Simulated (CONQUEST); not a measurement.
The system is LaC2.

```
CELL_PARAMETERS angstrom
3.93400 0.00000 0.00000
0.00000 3.93400 0.00000
0.00000 0.00000 6.57200
ATOMIC_POSITIONS crystal
La 0.00000 0.00000 0.00000
La 0.50000 0.50000 0.50000
C 0.00000 0.00000 0.59700
C 0.50000 0.50000 0.09700
C 0.00000 0.00000 0.40300
C 0.50000 0.50000 0.90300
```

```yaml
Program: CONQUEST 1.3
Task: single point
Functional: PBE
Potentials_or_basis: PseudoDojo NC PBE, DZP, grid cutoff 120 Ha
k_mesh: 7 × 7 × 4
Occupations: fermi-dirac, width 0.05 eV
Spin: no spin polarisation
```

On this cell: pressure 7.4 GPa; largest force 2.641 eV/Å; band gap on the k mesh none (metal or under the smearing width).

The same run follows on a disturbed copy (atoms moved at random, drawn with an rms of 0.05 Å):

```
La C
1.0
     3.93400    0.00000    0.00000
     0.00000    3.93400    0.00000
     0.00000    0.00000    6.57200
La C
2 4
Direct
  0.00069 0.98993 0.99867
  0.50069 0.48993 0.49867
  0.00480 0.99084 0.59461
  0.50480 0.49084 0.09461
  0.49500 0.50098 0.89878
  0.99500 0.00098 0.39878
```

**Question.** What changes?

**Answer.** The energy (extrapolated to zero smearing) moves by -7.2 meV/atom; pressure 6.4 GPa; largest force 1.703 eV/Å; band gap on the k mesh none (metal or under the smearing width).

Forces on the atoms (eV/Å):
```
La  -0.020  0.148 -0.127
La  -0.020  0.148 -0.127
C   -0.044 -0.024  1.702
C   -0.044 -0.024  1.702
C    0.066 -0.133 -1.577
C    0.066 -0.133 -1.577
```

Stress tensor (GPa, compression positive):
```
 3.64 -0.06  0.36
-0.06  3.72 -0.36
 0.36 -0.36 11.78
```

Caveats: the box holds several primitive cells, so bands are folded and the points are those of the box's own zone; the basis of atomic orbitals isn't converged, which shifts pressures, moduli and gaps; forces of over 1 eV/Å show positions far from the minimum, so gaps and moduli don't describe the material at rest (some runs).

Of two timed runs behind this (PBE single point), the shorter took 1.9 min of wall time and the longer 2.1 min, on one thread of Intel Xeon 6975P-C (Granite Rapids). Launch command: `Conquest`. The hosts were shared with other jobs, which can slow a run.
